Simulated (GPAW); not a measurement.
Crystal: Li2Se.

```
Se Li
1.0
     0.00000    3.00250    3.00250
     3.00250    0.00000    3.00250
     3.00250    3.00250    0.00000
Se Li
1 2
Direct
  0.00000 0.00000 0.00000
  0.75000 0.75000 0.75000
  0.25000 0.25000 0.25000
```

* Program: GPAW 26.7.0
* Task: single point
* Functional: PBEsol
* Potentials or basis: PAW data sets generated in the run's folder for this functional
* Cutoff: 800 eV
* Basis: pw
* k mesh: 8 × 8 × 8
* Occupations: fermi-dirac, width 0.05 eV
* Spin: no spin polarisation

On this cell: pressure -0.9 GPa; largest force zero by symmetry; band gap on the k mesh 2.84 eV, indirect (least direct gap 3.24 eV).

The same run follows on a disturbed copy (atoms moved at random, drawn with an rms of 0.05 Å):

```
Se Li
1.0
     0.00000    3.00250    3.00250
     3.00250    0.00000    3.00250
     3.00250    3.00250    0.00000
Se Li
1 2
Direct
  0.99757 0.99080 0.00374
  0.75222 0.75467 0.74806
  0.25245 0.24241 0.26134
```

**Question.** What does the disturbed cell give?

**Answer.** The energy moves by +2.0 meV/atom; pressure -0.8 GPa; largest force 0.153 eV/Å; band gap on the k mesh 2.80 eV, indirect (least direct gap 3.20 eV).

Forces in eV/Å, atoms in the order of the input:
```
Se   0.080  0.060  0.116
Li  -0.037  0.024 -0.114
Li  -0.043 -0.085 -0.002
```

Stress tensor (GPa, compression positive):
```
-0.82  0.14 -0.10
 0.14 -0.80  0.01
-0.10  0.01 -0.82
```

A k mesh can miss the band edges.

Of two timed runs behind this (PBEsol single point; inputs of 3 atoms), the shorter needed 21 s of wall time and the longer 2.6 min, on one thread of Arm Neoverse V1. The hosts were shared, so the times are rough.
